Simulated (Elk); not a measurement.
I:

```
I
1.0
     3.63503   -2.39502    0.00000
     3.63503    2.39502    0.00000
     0.00000    0.00000    9.79344
I
4
Direct
  0.64930 0.35070 0.38440
  0.14930 0.85070 0.11560
  0.35070 0.64930 0.61560
  0.85070 0.14930 0.88440
```

Base run:

- Program: Elk 11.2.3 (patched build)
- Functional: TB-mBJ
- Potentials or basis: APW+lo
- rgkmax: 8
- k mesh: 7 × 7 × 3
- Occupations: fermi-dirac, width 0.05 eV
- Spin: no spin polarisation

Its results: band gap on the k mesh 1.72 eV, indirect (least direct gap 1.80 eV).

Task: The run is repeated on the same cell with these changes: functional from TB-mBJ to PBEsol. What comes out?

Result: Band gap on the k mesh 1.26 eV, indirect (least direct gap 1.34 eV).

Caveats: spin-orbit coupling is left out, which moves the levels of the heavy elements; some core charge leaks from the spheres; this is a model potential without an energy functional, so only levels have meaning (some runs).

Wall times with 4 atoms in the input: PBEsol band structure, 29 s; TB-mBJ band structure, 2.3 min. They ran on 8 threads of AMD EPYC 9R45 (Zen 5). Launch command: `OMP_NUM_THREADS=8 elk`. Each time covers all that its run computed. The hosts were shared with other jobs, which can slow a run.
